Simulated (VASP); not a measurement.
Here is a VASP 6.6.1 calculation.

Contents of POSCAR:

```
BaIrO3
1.0
    4.1009000000      0.0000000000      0.0000000000
    0.0000000000      4.1009000000      0.0000000000
    0.0000000000      0.0000000000      4.1009000000
Ir Ba O
1 1 3
Direct
    0.0000000000      0.0000000000      0.0000000000
    0.5000000000      0.5000000000      0.5000000000
    0.5000000000      0.0000000000      0.0000000000
    0.0000000000      0.5000000000      0.0000000000
    0.0000000000      0.0000000000      0.5000000000
```

Contents of INCAR.step1:

```
SYSTEM = BaIrO3
PREC = Accurate ; ENCUT = 520
ISMEAR = -1 ; SIGMA = 0.03
LREAL = .False. ; LASPH = .True.
NELM = 150 ; ISPIN = 2
MAGMOM = 0.59 0 0 0 0 ; NUPDOWN = 0.59
LMAXMIX = 4 ; NBANDS = 30
GGA = PE ; ALGO = Normal
EDIFF = 1E-4 ; LWAVE = .True.
LCHARG = .False.
```

File INCAR.step2:

```
SYSTEM = BaIrO3
PREC = Accurate ; ENCUT = 520
EDIFF = 1E-6 ; ISMEAR = -1
SIGMA = 0.03 ; LREAL = .False.
LASPH = .True. ; NELM = 150
ALGO = Normal ; ISIF = 2
LWAVE = .False. ; LCHARG = .False.
ISPIN = 2 ; MAGMOM = 0.59 0 0 0 0
LORBIT = 11 ; NUPDOWN = 0.59
LMAXMIX = 4 ; METAGGA = R2SCAN
LMIXTAU = .True. ; NBANDS = 30
ISTART = 1
```

The input KPOINTS:

```
regular mesh
0
Gamma
  5 5 5
  0 0 0
```

Potentials or basis: VASP PAW PBE potentials, release 64 (Ir, Ba_sv, O).

The run is started by

```console
$ cat potpaw_PBE.64/Ir/POTCAR potpaw_PBE.64/Ba_sv/POTCAR potpaw_PBE.64/O/POTCAR > POTCAR
$ cp INCAR.step1 INCAR
$ mpirun -np 1 vasp_std > vasp.out
$ cp INCAR.step2 INCAR
$ mpirun -np 1 vasp_std > vasp.out
```

**Question.** What does it give for the pressure?

**Answer.** -5.6 GPa.

Caveat: the PAW data sets were made with another functional, which shifts forces and pressure a little; the total moment is fixed, so each spin has its own Fermi level. Spin-orbit coupling is left out, which matters for the levels of Ba, Ir.

The r2SCAN single point behind this (5 atoms in its input) took 1.9 min on one MPI rank of Intel Xeon Platinum 8559C (Emerald Rapids). The host was shared, so the time is rough.
